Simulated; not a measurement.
# LiZn: sound and stiffness along [100], [110] and [111]

The calculation used DFT PBEsol, scalar-relativistic, plane waves, PAW. Settings: 420 eV plane-wave cutoff, Γ-centred 12×12×12 mesh, Fermi-Dirac smearing of 0.15 eV. No spin polarisation.

The cell, relaxed at this level:
```
CELL_PARAMETERS angstrom
0.00000 3.02953 3.02953
3.02953 0.00000 3.02953
3.02953 3.02953 0.00000
ATOMIC_POSITIONS crystal
Li 0.50000 0.50000 0.50000
Li 0.75000 0.75000 0.75000
Zn 0.00000 0.00000 0.00000
Zn 0.25000 0.25000 0.25000
```

In a metal, frequencies and elastic constants depend on the k mesh and the smearing, soft modes and shear constants most.

With ions relaxed, on the cubic axes: C11 = 64.6, C12 = 39.0, C44 = 51.4 GPa. The density is 4.319 g/cm³.

Question: Is the crystal stable against strain, and how anisotropic is it?

Answer: Born's conditions hold: C11 + 2C12 = 142.6, C11 − C12 = 25.6 and C44 = 51.4 GPa are all positive. B = (C11 + 2C12)/3 = 47.5 GPa. The two shear moduli are C44 and C′ = (C11 − C12)/2 = 12.8 GPa, so Zener's ratio is A = C44/C′ = 4.01: the tetragonal shear C′ is the soft one, as in many fcc and bcc metals and zincblende crystals. The Cauchy pressure C12 − C44 is -12.4 GPa; it would vanish for pair forces between atoms on inversion centres at zero pressure, and a negative value is usual with directional bonding, though many-body forces give one in some ionic oxides too.

Question: Give the sound speeds along the three symmetry directions.

Answer: The Christoffel equation gives ρv² for each branch:
| direction | branch | ρv² | GPa | v (m/s) |
| --- | --- | --- | --- | --- |
| [100] | L | C11 | 64.6 | 3868 |
| [100] | T (×2) | C44 | 51.4 | 3450 |
| [110] | L | (C11 + C12 + 2C44)/2 | 103.2 | 4889 |
| [110] | T, u ∥ [001] | C44 | 51.4 | 3450 |
| [110] | T, u ∥ [1-10] | (C11 − C12)/2 | 12.8 | 1723 |
| [111] | L | (C11 + 2C12 + 4C44)/3 | 116.1 | 5185 |
| [111] | T (×2) | (C11 − C12 + C44)/3 | 25.7 | 2439 |

Question: How does Young's modulus depend on direction?

Answer: Inverting gives S11 = 28.349, S12 = -10.668, S44 = 19.448 TPa⁻¹. Along a unit vector (l, m, n), 1/E = S11 − 2(S11 − S12 − S44/2)(l²m² + m²n² + n²l²), where the last bracket is 0, 1/4 and 1/3 for [100], [110] and [111]: E = 35, 73 and 113 GPa. With A > 1 the body diagonal is stiffest. For a film on (001), the biaxial modulus is C11 + C12 − 2C12²/C11 = 57 GPa and the normal strain is −2C12/C11 = -1.21 times the in-plane one.

Wall times: PBEsol phonon run, 63 s; PBEsol elastic-constant run (4 atoms), 2.8 min. They ran on one thread of Arm Neoverse V1. Launch command: `dft run input.yaml --threads 1 --pin off --max-ram 3072MiB --backend cpu --events-out ev --progress --plain --runs-dir out`. This isn't a like-for-like benchmark. The hosts were shared, so the times are rough. The program was a development build.
